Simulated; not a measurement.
Input and command of a calculation (plane waves; scalar-relativistic PAW potentials unless the input names others):

```yaml
crystal:
  lattice:
    - [0.0, 3.0377829116, 3.0377829116]
    - [3.0377829116, 0.0, 3.0377829116]
    - [3.0377829116, 3.0377829116, 0.0]
  atoms:
    - { symbol: In, position: [0.0, 0.0, 0.0] }
    - { symbol: Sb, position: [0.75, 0.75, 0.75] }
basis:
  ecutwfc: 420
kpoints:
  mp_grid: { grid: [12, 12, 12] }
hamiltonian:
  xc: pbesol
scf:
  occupations: { method: fermi_dirac, width: 2.0 }
  max_iter: 75
output:
  forces: true
  eigenvalues: true
  stress: true
```

```bash
dft run input.yaml --threads 1 --pin off --max-ram 3072MiB --backend cpu --events-out ev --progress --plain --runs-dir out
```

Abridged log:
```
Basis set: ecut = 420 eV, 1067 PW (Γ), exchange–correlation on 60×60×60 points (8 copies of the dense FFT grid, shifted against one another)
Bands: 43, of which v1, the nominal top of the filled ones, is band 14 counted from 1 (13 counted from 0)
Symmetry: 24 space group operations
k-points: 72 of 1728 (time reversal used)
SCF iter   1: F=—  HF=-11938.398231 eV  |F-HF|=—  |Δ(HF+E_count)|=         —  Δρ=1.45e-2  dr2=2.24e-1  ethr=1.77e-3  ⟨swp⟩=10.5  Hψ=17603  notcnv=0
SCF iter   2: F=—  HF=-11938.370155 eV  |F-HF|=—  |Δ(HF+E_count)|=   2.81e-2  Δρ=9.85e-3  dr2=1.16e-1  ethr=7.99e-4  ⟨swp⟩=1.0  Hψ=3672  notcnv=0
SCF iter   3: F=—  HF=-11938.342694 eV  |F-HF|=—  |Δ(HF+E_count)|=   2.75e-2  Δρ=2.36e-3  dr2=6.53e-3  ethr=4.13e-4  ⟨swp⟩=1.0  Hψ=3096  notcnv=0
SCF iter   4: F=—  HF=-11938.343250 eV  |F-HF|=—  |Δ(HF+E_count)|=   5.55e-4  Δρ=7.65e-4  dr2=5.09e-4  ethr=2.33e-5  ⟨swp⟩=2.1  Hψ=3645  notcnv=0
SCF iter   5: F=—  HF=-11938.343321 eV  |F-HF|=—  |Δ(HF+E_count)|=   7.14e-5  Δρ=1.86e-4  dr2=2.54e-5  ethr=1.82e-6  ⟨swp⟩=2.3  Hψ=4183  notcnv=0
SCF iter   6: F=—  HF=-11938.343331 eV  |F-HF|=—  |Δ(HF+E_count)|=   9.73e-6  Δρ=3.10e-5  dr2=6.80e-7  ethr=9.08e-8  ⟨swp⟩=2.4  Hψ=4362  notcnv=0
SCF iter   7: F=—  HF=-11938.343331 eV  |F-HF|=—  |Δ(HF+E_count)|=   2.94e-7  Δρ=1.10e-5  dr2=1.41e-7  ethr=3.57e-10  ⟨swp⟩=10.0  Hψ=15310  notcnv=0
SCF iter   8: F=-11938.343331 eV  HF=-11938.343331 eV  |F-HF|=2.63e-9  |Δ(HF+E_count)|=   1.41e-8  Δρ=4.20e-6  dr2=1.39e-8  ethr=3.57e-10  ⟨swp⟩=4.3  Hψ=7229  notcnv=0
SCF 1 converged in 8 iterations: F = -11938.343331 eV  dr2 = 1.39e-8
SCF converged after 8 iterations
Free energy (F): -11938.343331 eV
Harris-Foulkes:  -11938.343331 eV  (|F-HF|=2.63e-9)
Internal energy: -11926.224051 eV  (E = F + TS)
E sigma→0 (E₀):  -11932.283691 eV
Entropy (-TS):   -12.119280 eV (-6059.640 meV/atom)
Fermi energy:    9.691260 eV
--- Forces (eV/Å), atoms counted from 1 ---
  atom   1  In     0.00000000     0.00000000     0.00000000
  atom   2  Sb     0.00000000     0.00000000     0.00000000
--- Stress (GPa, compression-positive) ---
       27.403430       0.000000       0.000000
        0.000000      27.403430       0.000000
        0.000000       0.000000      27.403430
  P = ⅓ Tr σ = 27.4034 GPa (274.034 kbar)
```

Question: Find the fault.

Answer: The fault is a smearing of electronvolts (scf.occupations: {"method": "fixed"} → {"method": "fermi_dirac", "width": 2.0}, the first being the value of the sound run). Setting it back cures it. The run converged all the same, with an energy at zero smearing 431 meV/atom above the reference's, pressure 27.40 GPa, largest force 0.000 eV/Å, no gap on the mesh, so convergence alone doesn't show that an input is right. A reference run on usual settings, whose relaxation ended at this geometry, converged, and the end of its own relaxation has pressure 15.00 GPa, largest force 0.000 eV/Å, gap on the mesh 0.81 eV (its cell was held, or driven to that pressure on purpose).

It took 12 s on 1 thread of AMD EPYC 7R43 64-Core Processor (Zen 3), with other jobs on the host, peak memory 0.49 GiB.